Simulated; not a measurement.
In₂Te₃: competing structures

Method: DFT PBE, scalar-relativistic, plane waves, PAW. Settings: cutoff 420 eV, Γ-centred meshes no coarser than 0.19 Å⁻¹ for metals and 0.3 Å⁻¹ for insulators (2π included), Gaussian smearing.

These are static lattice energies at zero pressure. Larger cells and other orderings weren't all tried, so the list isn't exhaustive. For metals, differences of a few meV/atom aren't resolved. Spin–orbit coupling is left out. No run is spin-polarised.

```json
{"#": "1", "started from": "database cell", "space group": "Imm2 (No. 44)", "atoms": "5", "V (Å³/atom)": "38.2", "ΔE (meV/atom)": "0", "gap on mesh (eV)": "0.11"}
{"#": "2", "started from": "database cell", "space group": "R-3m (No. 166)", "atoms": "5", "V (Å³/atom)": "31.8", "ΔE (meV/atom)": "64", "gap on mesh (eV)": "0.00"}
{"#": "3", "started from": "database cell", "space group": "P3m1 (No. 156)", "atoms": "5", "V (Å³/atom)": "38.7", "ΔE (meV/atom)": "204", "gap on mesh (eV)": "0.00"}
{"#": "4", "started from": "sites of a reported Mg3P2 cell", "space group": "Pn-3m (No. 224)", "atoms": "10", "V (Å³/atom)": "38.5", "ΔE (meV/atom)": "396", "gap on mesh (eV)": "0.00"}
```

The lowest structure: Space group Imm2 (No. 44), orthorhombic, a = 4.460 Å, b = 13.401 Å, c = 6.397 Å. In has 4 Te at 2.77–2.89 Å; around Te on Wyckoff site d (2 atoms of the primitive cell) lie 3 In at 2.87–2.89 Å; around Te on Wyckoff site a (1 atom of the primitive cell) lie 2 In at 2.77 Å. Its energy against the elements is -0.310 eV/atom. Energies over the elements count from the lowest elemental structures computed at the same level, with no empirical corrections.

```cif
data_structure
_symmetry_space_group_name_H-M 'Imm2'
_symmetry_Int_Tables_number 44
_cell_length_a 4.4598
_cell_length_b 13.4006
_cell_length_c 6.3972
_cell_angle_alpha 90.000
_cell_angle_beta 90.000
_cell_angle_gamma 90.000
_cell_volume 382.32
loop_
_atom_site_label
_atom_site_type_symbol
_atom_site_symmetry_multiplicity
_atom_site_Wyckoff_symbol
_atom_site_fract_x
_atom_site_fract_y
_atom_site_fract_z
_atom_site_occupancy
In1 In 4 d 0.00000 0.16043 0.23948 1
Te1 Te 4 d 0.50000 0.15110 0.52719 1
Te2 Te 2 a 0.00000 0.00000 0.96682 1
```

The second: Space group R-3m (No. 166), trigonal, a = 4.342 Å, c = 29.255 Å. In has 3 Te at 2.93 Å and 3 Te at 3.18 Å; Te on Wyckoff site c (2 atoms of the primitive cell) has 3 In at 2.93 Å; around Te on Wyckoff site a (1 atom of the primitive cell) lie 6 In at 3.18 Å.

Q: At what pressure would number 2, the only denser structure, take over if both were incompressible?

A: ΔE/ΔV is 64 meV/atom over 38.23 − 31.84 Å³/atom, about 1.6 GPa. This crude estimate ignores compression.

Time and hardware: 10 of the runs behind this took 10 s to 11 min of wall time each (median 1.9 min), on 1 to 4 threads of various AMD EPYC and Arm Neoverse processors (where recorded). Some hosts were shared, so the times are rough. The program was a development build.
